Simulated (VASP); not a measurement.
Runs of VASP 6.6.1 on TaC. It takes space group Fm-3m (No. 225, cubic). The conventional cell has a = 4.446 Å, b = 4.446 Å, c = 4.446 Å, α = 90.00°, β = 90.00°, γ = 90.00°. Ta (site symmetry m-3m) has 6 C at 2.22 Å as nearest neighbours. C (site symmetry m-3m) has 6 Ta at 2.22 Å as nearest neighbours. 

```csv
task,cell,pressure (GPa),moment (μB)
relaxation of cell and atoms,relaxed,0.0,0.00
single point,a relaxed cell with its volume scaled by 1.06,-16.6,0.00
single point,a relaxed cell with its volume scaled by 0.91,37.2,0.00
single point,a relaxed cell with its volume scaled by 0.97,10.5,0.00
single point,a relaxed cell with its volume scaled by 1.03,(b),0.00
single point,a relaxed cell with its volume scaled by 0.94,(a),0.00
single point,a relaxed cell with its volume scaled by 1.09,-23.1,0.00
single point,"Fm-3m, 11.24 Å³/atom",0.0,0.00
```

Alike in all rows: level PBE; potentials or basis VASP PAW PBE potentials, release 64 (Ta_pv, C); spin non-collinear, zero start, SOC; k mesh 16 × 16 × 16; cutoff (eV) 520; smearing gaussian 0.1 eV.

Question: Fill in the values left out.

Answer: (a) 22.8; (b) -8.9.

Caveats: so large a pressure means that the cell lies far from this level's equilibrium, or that cutoff or potentials fall short (some runs); the pressure on the cell as given is tens of GPa (some runs).

Wall time of the runs with 2 atoms in the input: PBE single point with spin-orbit coupling (7 runs), 27 to 30 s each; PBE cell relaxation with spin-orbit coupling, 62 s. They ran on 4 MPI ranks of Intel Xeon 6975P-C (Granite Rapids). Launch command: `mpirun -np 4 vasp_ncl > vasp.out`. The times give a sense of scale, and aren't a controlled comparison. The hosts were shared with other jobs, which can slow a run.
